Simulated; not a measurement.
# Does CdIn2Te4 in I-4 form from CdTe and In2Te3?

Plane-wave DFT with scalar-relativistic PAW potentials, cutoff 420 eV, Γ-centred meshes chosen by cell and gap, Gaussian smearing with energies taken to zero width. Every cell was relaxed (cell and atoms) in a run of its own, within the symmetry of its start. Functional: PBE.

The ternary relaxed to I-4, 7 atoms in the computed cell, a = 6.406 Å, c = 12.707 Å; sites (symmetry × multiplicity) Cd -4.. × 2, In -4.. × 2 + -4.. × 2, Te 1 × 8.

Total energies hold large constants for each element; a whole number of eV per atom of each element is taken off below, which cancels in a balanced reaction.

```tsv
compound	lowest structure computed	structures tried	V (Å³/atom)	gap on mesh (eV)	E (eV per formula unit, common shift removed)
CdIn2Te4	I-4	1	37.24	0.84	-2.6675
CdTe	F-43m	8	36.25	0.58	-1.3394
In2Te3	Imm2	3	38.23	0.11	-1.1199
```

Question: Balance the reaction and work out its energy at 0 K.

Answer: The balance is CdTe + In2Te3 → CdIn2Te4. ΔE = -0.208 eV per formula unit, -30 meV/atom, and the volume changes by -1.1 %. The ternary lies below these binaries, so it can form from them; whether it is stable also hangs on other ternaries and on other oxidation states, which this balance leaves out. Against the elements it is bound by 0.38 eV/atom, 13 times the size of this reaction energy: most of the binding is already in the binaries, and stability is decided by the small rest. A lower form of a binary that wasn't tried would raise the value, and a lower form of the ternary would lower it.

Spin-orbit coupling is left out, which matters for the bands of heavy elements.

Timing: 6 timed runs behind this took 6.1 s to 11 min of wall time each (median 21 s), on 1 to 4 threads of AMD EPYC 7R43 (Zen 3) or Intel Xeon at 2.7 GHz (where recorded). Some hosts were shared with other jobs. The program was a development build.
